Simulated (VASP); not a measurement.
# K2S (Fm-3m) in VASP: further runs

Aim: see how the results for K2S move with the level of theory and the settings. Levels: RPBE, HSE06+TS, PBEsol. Tasks: single point.

All numbers are computed with VASP 6.6.1; they aren't measurements. Logs are shortened: lines on timing, memory, paths and dates and some standing lists are left out, and cuts for length are marked.

## 1. The crystal as given

It takes space group Fm-3m (No. 225, cubic). Conventional cell: a = 7.414 Å, b = 7.414 Å, c = 7.414 Å, α = 90.00°, β = 90.00°, γ = 90.00°. K (site symmetry -43m) has 4 S at 3.21 Å as nearest neighbours. S (site symmetry m-3m) has 8 K at 3.21 Å as nearest neighbours.

The cell is a database's computed one.

## 2. Single point, RPBE

Contents of INCAR:

```
SYSTEM = K2S
  ALGO = Normal
  EDIFF = 1E-6
  ENCUT = 520
  GGA = RP
  ISIF = 2
  ISMEAR = 0
  LASPH = .TRUE.
  LCHARG = .FALSE.
  LREAL = .FALSE.
  LWAVE = .FALSE.
  NELM = 60
  PREC = Accurate
  SIGMA = 0.05
```

Contents of KPOINTS:

```
k-points
0
G
  6 6 6
  0 0 0
```

Contents of POSCAR:

```
K2S
1.0
    0.0000000000      3.7069394613      3.7069394613
    3.7069394613      0.0000000000      3.7069394613
    3.7069394613      3.7069394613      0.0000000000
K S
2 1
Direct
    0.2500000000      0.2500000000      0.2500000000
    0.7500000000      0.7500000000      0.7500000000
    0.0000000000      0.0000000000      0.0000000000
```

Potentials or basis: VASP PAW PBE potentials, release 64 (K_sv, S).

Launch:

```console
cat potpaw_PBE.64/K_sv/POTCAR potpaw_PBE.64/S/POTCAR > POTCAR
mpirun -np 1 vasp_std > vasp.out
```

OUTCAR:

```text
SYSTEM = K2S
   EDIFF = 1E-6
   ENCUT = 520
   GGA = RP
   ISIF = 2
   ISMEAR = 0
   LASPH = .TRUE.
   LREAL = .FALSE.
   NELM = 60
   PREC = Accurate

 ion  position               nearest neighbor table
   1  0.250  0.250  0.250-   3 3.21   3 3.21   3 3.21   3 3.21   2 3.71   2 3.71   2 3.71   2 3.71
                             2 3.71   2 3.71
   2  0.750  0.750  0.750-   3 3.21   3 3.21   3 3.21   3 3.21   1 3.71   1 3.71   1 3.71   1 3.71
                             1 3.71   1 3.71
   3  0.000  0.000  0.000-   1 3.21   2 3.21   2 3.21   2 3.21   2 3.21   1 3.21   1 3.21   1 3.21

  LATTYP: Found a face centered cubic cell.
 ALAT       =     7.4138789226

  Lattice vectors:

 A1 = (   0.0000000000,   3.7069394613,   3.7069394613)
 A2 = (   3.7069394613,   0.0000000000,   3.7069394613)
 A3 = (   3.7069394613,   3.7069394613,   0.0000000000)

Analysis of symmetry for initial positions (statically):
=====================================================================
 Subroutine PRICEL returns:
 Original cell was already a primitive cell.

 Routine SETGRP: Setting up the symmetry group for a
 face centered cubic supercell.

 Subroutine GETGRP returns: Found 48 space group operations
 (whereof 48 operations were pure point group operations)
 out of a pool of 48 trial point group operations.

The static configuration has the point symmetry O_h .

Analysis of symmetry for dynamics (positions and initial velocities):
=====================================================================
 Subroutine PRICEL returns:
 Original cell was already a primitive cell.

 Routine SETGRP: Setting up the symmetry group for a
 face centered cubic supercell.

 Subroutine GETGRP returns: Found 48 space group operations
 (whereof 48 operations were pure point group operations)
 out of a pool of 48 trial point group operations.

The dynamic configuration has the point symmetry O_h .

 Subroutine INISYM returns: Found 48 space group operations
 (whereof 48 operations are pure point group operations),
 and found     1 'primitive' translations

----------------------------------------------------------------------------------------

                                     Primitive cell

  volume of cell :     101.8771

  direct lattice vectors                    reciprocal lattice vectors
     0.000000000  3.706939461  3.706939461    -0.134882160  0.134882160  0.134882160
     3.706939461  0.000000000  3.706939461     0.134882160 -0.134882160  0.134882160
     3.706939461  3.706939461  0.000000000     0.134882160  0.134882160 -0.134882160

  length of vectors
     5.242404061  5.242404061  5.242404061     0.233622753  0.233622753  0.233622753

  position of ions in fractional coordinates (direct lattice)
     0.250000000  0.250000000  0.250000000
     0.750000000  0.750000000  0.750000000
     0.000000000  0.000000000  0.000000000

  ion indices of the primitive-cell ions
   primitive index   ion index
                 1           1
                 2           2
                 3           3

----------------------------------------------------------------------------------------

 KPOINTS: k-points

Automatic generation of k-mesh.
 Grid dimensions read from file:
 generate k-points for:    6    6    6

 Generating k-lattice:

  Cartesian coordinates                     Fractional coordinates (reciprocal lattice)
    -0.022480360  0.022480360  0.022480360     0.166666667  0.000000000  0.000000000
     0.022480360 -0.022480360  0.022480360     0.000000000  0.166666667  0.000000000
     0.022480360  0.022480360 -0.022480360     0.000000000  0.000000000  0.166666667

  Length of vectors
     0.038937126  0.038937126  0.038937126

  Shift w.r.t. Gamma in fractional coordinates (k-lattice)
     0.000000000  0.000000000  0.000000000

 Subroutine IBZKPT returns following result:
 ===========================================

 Found     16 irreducible k-points:

 Following reciprocal coordinates:
            Coordinates               Weight
  0.000000  0.000000  0.000000      1.000000
  0.166667  0.000000  0.000000      8.000000
  0.333333  0.000000  0.000000      8.000000
  0.500000  0.000000  0.000000      4.000000
  0.166667  0.166667  0.000000      6.000000
  0.333333  0.166667  0.000000     24.000000
[... 8 lines left out ...]
 -0.333333  0.333333  0.166667     24.000000
 -0.333333  0.500000  0.166667     12.000000
   k-points           NKPTS =     16   k-points in BZ     NKDIM =     16   number of bands    NBANDS=     16
   number of dos      NEDOS =    301   number of ions     NIONS =      3
   total plane-waves  NPLWV =  64000
   dimension x,y,z NGX =    40 NGY =   40 NGZ =   40
   dimension x,y,z NGXF=    80 NGYF=   80 NGZF=   80
   ions per type =               2   1
   NGX,Y,Z   is equivalent  to a cutoff of  12.68, 12.68, 12.68 a.u.
   NGXF,Y,Z  is equivalent  to a cutoff of  25.37, 25.37, 25.37 a.u.
 SYSTEM =  K2S
[... 133 lines left out ...]
[... 8 lines left out ...]
     15       5.8330      0.00000
     16       6.4411      0.00000

 k-point     7 :       0.5000    0.1667    0.0000
  band No.  band energies     occupation
      1     -29.5316      2.00000
      2     -29.5186      2.00000
      3     -13.1734      2.00000
      4     -13.0978      2.00000
      5     -13.0838      2.00000
      6     -12.9420      2.00000
[... 8 lines left out ...]
     15       5.9339      0.00000
     16       5.9920      0.00000

 k-point     8 :      -0.3333    0.1667    0.0000
  band No.  band energies     occupation
      1     -29.5365      2.00000
      2     -29.5139      2.00000
      3     -13.1765      2.00000
      4     -13.0681      2.00000
      5     -13.0232      2.00000
      6     -13.0000      2.00000
[... 8 lines left out ...]
     15       5.7458      0.00000
     16       6.2219      0.00000

 k-point     9 :      -0.1667    0.1667    0.0000
  band No.  band energies     occupation
      1     -29.5516      2.00000
      2     -29.4995      2.00000
      3     -13.1448      2.00000
      4     -13.0567      2.00000
      5     -13.0444      2.00000
      6     -12.9977      2.00000
[... 8 lines left out ...]
     15       5.4581      0.00000
     16       6.7011      0.00000

 k-point    10 :       0.3333    0.3333    0.0000
  band No.  band energies     occupation
      1     -29.5446      2.00000
      2     -29.5056      2.00000
      3     -13.2004      2.00000
      4     -13.1520      2.00000
      5     -13.1520      2.00000
      6     -12.8923      2.00000
[... 8 lines left out ...]
     15       5.8151      0.00000
     16       6.1548      0.00000

 k-point    11 :       0.5000    0.3333    0.0000
  band No.  band energies     occupation
      1     -29.5361      2.00000
      2     -29.5136      2.00000
      3     -13.2624      2.00000
      4     -13.1502      2.00000
      5     -13.1441      2.00000
      6     -12.8728      2.00000
[... 8 lines left out ...]
     15       6.0044      0.00000
     16       6.4398      0.00000

 k-point    12 :      -0.3333    0.3333    0.0000
  band No.  band energies     occupation
      1     -29.5249      2.00000
      2     -29.5249      2.00000
      3     -13.2517      2.00000
      4     -13.1233      2.00000
      5     -13.0967      2.00000
      6     -12.9268      2.00000
[... 8 lines left out ...]
     15       6.2252      0.00000
     16       6.2900      0.00000

 k-point    13 :       0.5000    0.5000    0.0000
  band No.  band energies     occupation
      1     -29.5377      2.00000
      2     -29.5118      2.00000
      3     -13.2978      2.00000
      4     -13.1664      2.00000
      5     -13.1664      2.00000
      6     -12.8477      2.00000
[... 8 lines left out ...]
     15       6.5491      0.00000
     16       6.5649      0.00000

 k-point    14 :       0.5000    0.3333    0.1667
  band No.  band energies     occupation
      1     -29.5381      2.00000
      2     -29.5121      2.00000
      3     -13.2078      2.00000
      4     -13.1482      2.00000
      5     -13.0765      2.00000
      6     -12.9432      2.00000
[... 8 lines left out ...]
     15       5.9623      0.00000
     16       6.0754      0.00000

 k-point    15 :      -0.3333    0.3333    0.1667
  band No.  band energies     occupation
      1     -29.5249      2.00000
      2     -29.5249      2.00000
      3     -13.2431      2.00000
      4     -13.1665      2.00000
      5     -13.0129      2.00000
      6     -13.0106      2.00000
[... 8 lines left out ...]
     15       5.8339      0.00000
     16       6.3159      0.00000

 k-point    16 :      -0.3333    0.5000    0.1667
  band No.  band energies     occupation
      1     -29.5313      2.00000
      2     -29.5183      2.00000
      3     -13.2810      2.00000
      4     -13.1841      2.00000
      5     -13.0890      2.00000
      6     -12.9297      2.00000
[... 8 lines left out ...]
     15       6.0415      0.00000
     16       6.8673      0.00000

------------------------ aborting loop because EDIFF is reached ----------------------------------------

  FORCE on cell =-STRESS in cart. coord.  units (eV):
  Direction    XX          YY          ZZ          XY          YZ          ZX
  --------------------------------------------------------------------------------------
  -------------------------------------------------------------------------------------
  Total        1.0231938      1.0231938      1.0231938      0.0000000      0.0000000      0.0000000
  in kB       16.0913319     16.0913319     16.0913319      0.0000000      0.0000000      0.0000000
  external PRESSURE =      16.0913319 kB  Pullay stress =       0.0000000 kB

 VOLUME and BASIS-vectors are now :
 -----------------------------------------------------------------------------
  energy-cutoff  :      520.00
  volume of cell :      101.88
      direct lattice vectors                 reciprocal lattice vectors
     0.000000000  3.706939461  3.706939461    -0.134882160  0.134882160  0.134882160
     3.706939461  0.000000000  3.706939461     0.134882160 -0.134882160  0.134882160
     3.706939461  3.706939461  0.000000000     0.134882160  0.134882160 -0.134882160

 POSITION                                       TOTAL-FORCE (eV/Angst)
 -----------------------------------------------------------------------------------
      1.85347      1.85347      1.85347         0.000000      0.000000      0.000000
      5.56041      5.56041      5.56041        -0.000000     -0.000000     -0.000000
      0.00000      0.00000      0.00000         0.000000     -0.000000      0.000000
 -----------------------------------------------------------------------------------
    total drift:                               -0.000000     -0.000000      0.000000

  FREE ENERGIE OF THE ION-ELECTRON SYSTEM (eV)
  ---------------------------------------------------
  free  energy   TOTEN  =        -8.8093293692 eV

  energy  without entropy=       -8.8093293692  energy(sigma->0) =       -8.80932937
```

Run time: 26 s. Hardware: 1 thread of Intel Xeon Platinum 8488C (Sapphire Rapids), shared host; peak memory 0.24 GiB.

Results:

| Quantity | Value |
| --- | --- |
| Free energy | -8.8093 eV |
| Pressure | 1.6 GPa |
| Band gap on the k mesh | 2.63 eV, indirect (least direct gap 2.82 eV) |

Caveat: the PAW data sets were made with another functional, which shifts forces and pressure a little. RPBE gaps usually lie below the measured ones, often by a third to a half.

## 3. Single point, RPBE

Contents of run.py:

```python
from ase.calculators.vasp import Vasp
from ase.dft.bandgap import bandgap
from ase.spacegroup import crystal

atoms = crystal(
    ['K', 'S'],
    basis=[[0.25, 0.75, 0.75], [0.0, 0.0, 0.0]],
    spacegroup=225,
    setting=1,
    cellpar=[7.41387892, 7.41387892, 7.41387892, 90.0, 90.0, 90.0],
    primitive_cell=True,
)
calc = Vasp(
    directory='calc',
    xc='rpbe',
    pp='PBE',
    setups='materialsproject',
    prec='Accurate',
    encut=520,
    ediff=1e-06,
    ismear=0,
    sigma=0.05,
    lreal=False,
    lasph=True,
    nelm=80,
    algo='Normal',
    isif=2,
    lwave=False,
    lcharg=False,
    kpts=[6, 6, 6],
    gamma=True,
)
atoms.calc = calc

print('energy (eV):', atoms.get_potential_energy())
print('free energy (eV):', atoms.get_potential_energy(force_consistent=True))
print('forces (eV/A):')
print(atoms.get_forces())
print('stress (eV/A^3, Voigt):', atoms.get_stress())
print('Fermi level (eV):', calc.get_fermi_level())
gap, top, bottom = bandgap(calc)
print('band gap (eV):', gap, 'from (spin, k, band)', top, 'to', bottom)
```

Potentials or basis: VASP PAW PBE potentials, release 64 (K_sv, S).

Launch:

```console
python run.py
```

Wall time 29 s (1 thread of Intel Xeon Platinum 8488C (Sapphire Rapids), shared host); peak memory 0.24 GiB.

The run converged. Its results:

| Property | Result |
| --- | --- |
| Free energy | -8.8093 eV |
| Pressure | 1.6 GPa |
| Band gap on the k mesh | 2.63 eV, indirect (least direct gap 2.82 eV) |

Levels at points of the mesh, in eV from the valence-band top:
| k point | band 8 | band 9 | band 10 | band 11 | band 12 | band 13 | band 14 | band 15 | band 16 |
| --- | --- | --- | --- | --- | --- | --- | --- | --- | --- |
| (0.00, 0.00, 0.00) | -12.69 | -9.60 | -0.19 | -0.19 | -0.19 | 2.63 | 5.58 | 5.58 | 7.59 |
| (0.50, 0.00, 0.00) | -12.81 | -9.41 | -0.58 | -0.06 | -0.06 | 4.95 | 5.21 | 5.95 | 5.95 |
| (0.50, 0.50, 0.00) | -12.63 | -9.37 | -0.70 | 0.00 | 0.00 | 3.74 | 5.45 | 6.74 | 6.75 |

Caveat: the PAW data sets were made with another functional, which shifts forces and pressure a little. A k mesh can miss the band edges.

## 4. Single point, HSE06+TS

Contents of run.py:

```python
from ase.calculators.vasp import Vasp
from ase.dft.bandgap import bandgap
from ase.io import read

atoms = read('POSCAR')
calc = Vasp(
    directory='calc',
    xc='hse06',
    pp='PBE',
    setups='recommended',
    prec='Accurate',
    encut=520,
    ediff=1e-06,
    ismear=-1,
    sigma=0.1,
    lreal=False,
    lasph=True,
    nelm=100,
    algo='Normal',
    isif=2,
    lwave=False,
    lcharg=False,
    precfock='Normal',
    ivdw=2,
    kpts=[4, 4, 4],
    gamma=True,
)
atoms.calc = calc

print('energy (eV):', atoms.get_potential_energy())
print('free energy (eV):', atoms.get_potential_energy(force_consistent=True))
print('forces (eV/A):')
print(atoms.get_forces())
print('stress (eV/A^3, Voigt):', atoms.get_stress())
print('Fermi level (eV):', calc.get_fermi_level())
gap, top, bottom = bandgap(calc)
print('band gap (eV):', gap, 'from (spin, k, band)', top, 'to', bottom)
```

POSCAR is that of step 2.

Launch:

```console
python run.py
```

It took 31 min on 1 thread of Intel Xeon Platinum 8488C (Sapphire Rapids), shared host; peak memory 0.36 GiB.

It converged, with:

- Free energy: -15.3356 eV
- Pressure: -4.8 GPa
- Band gap on the k mesh: 3.32 eV, indirect (least direct gap 3.50 eV)
- Hirshfeld charges: K +0.28; S -0.57 e
- Dispersion energy per atom: -1.487 eV

Levels at points of the mesh, in eV from the valence-band top:
```csv
k point,band 8,band 9,band 10,band 11,band 12,band 13,band 14,band 15,band 16
"(0.00, 0.00, 0.00)",-13.59,-10.61,-0.18,-0.18,-0.18,3.32,6.72,6.72,8.77
"(0.50, 0.00, 0.00)",-13.71,-10.38,-0.64,-0.06,-0.06,5.74,6.08,6.97,6.97
"(0.50, 0.50, 0.00)",-13.52,-10.33,-0.76,0.00,0.00,4.46,6.47,7.82,8.02
```

Caveat: the PAW data sets were made with another functional, which shifts forces and pressure a little.

## 5. Single point, PBEsol

Contents of INCAR:

```
SYSTEM = K2S
ALGO = Normal
EDIFF = 1E-7
ENCUT = 520
GGA = PS
ISIF = 2
ISMEAR = 0
LASPH = .True.
LCHARG = .False.
LREAL = .False.
LWAVE = .False.
NBANDS = 19
NELM = 60
PREC = Accurate
SIGMA = 0.02
```

Contents of KPOINTS:

```
k-points
0
Gamma
  6 6 6
  0 0 0
```

Contents of POSCAR:

```
K2S
1.0
    0.0000000000      3.7069394613      3.7069394613
    3.7069394613      0.0000000000      3.7069394613
    3.7069394613      3.7069394613      0.0000000000
K S
2 1
Cartesian
    1.8534697306      1.8534697306      1.8534697306
    5.5604091920      5.5604091920      5.5604091920
    0.0000000000      0.0000000000      0.0000000000
```

Launch:

```console
cat potpaw_PBE.64/K_sv/POTCAR potpaw_PBE.64/S/POTCAR > POTCAR
mpirun -np 1 vasp_std > vasp.out
```

Run time: 30 s. Hardware: 1 thread of Intel Xeon Platinum 8559C (Emerald Rapids), shared host; peak memory 0.24 GiB.

The run converged. Its results:

* Free energy: -9.8593 eV
* Pressure: -0.5 GPa
* Band gap on the k mesh: 2.27 eV, indirect (least direct gap 2.47 eV)

Levels at points of the mesh, in eV from the valence-band top:
| k point | band 10 | band 11 | band 12 | band 13 | band 14 | band 15 |
| --- | --- | --- | --- | --- | --- | --- |
| (0.00, 0.00, 0.00) | -0.20 | -0.20 | -0.20 | 2.27 | 5.41 | 5.41 |
| (0.50, 0.00, 0.00) | -0.63 | -0.07 | -0.07 | 4.62 | 4.92 | 5.76 |
| (0.50, 0.50, 0.00) | -0.76 | 0.00 | 0.00 | 3.42 | 5.22 | 6.54 |

Caveat: the PAW data sets were made with another functional, which shifts forces and pressure a little. A k mesh can miss the band edges.

## 6. Overview

| level | k mesh | smearing | grid for exact exchange (PRECFOCK) | screening parameter | gap on the mesh (eV) | pressure (GPa) |
| --- | --- | --- | --- | --- | --- | --- |
| RPBE | 6 × 6 × 6 | gaussian 0.05 eV | - | - | 2.63 | 1.6 |
| HSE06+TS | 4 × 4 × 4 | fermi-dirac 0.1 eV | Normal | 0.200000 1/A | 3.32 | -4.8 |
| PBEsol | 6 × 6 × 6 | gaussian 0.02 eV | - | - | 2.27 | -0.5 |

Alike in all rows: task single point; potentials or basis VASP PAW PBE potentials, release 64 (K_sv, S); no spin polarisation; cell as given; cutoff (eV) 520.

On the cell as given the gap runs from 2.27 eV (PBEsol) to 3.32 eV (HSE06+TS); the meshes differ, which moves gaps too. The pressure there spans -4.8 GPa (HSE06+TS) to 1.6 GPa (RPBE); a positive pressure means that this level wants a larger cell, a negative one a smaller.

Caveats: the PAW data sets were made with another functional, which shifts forces and pressure a little.

Total energies depend on the potentials used, so only differences within one code and one set of settings carry meaning.
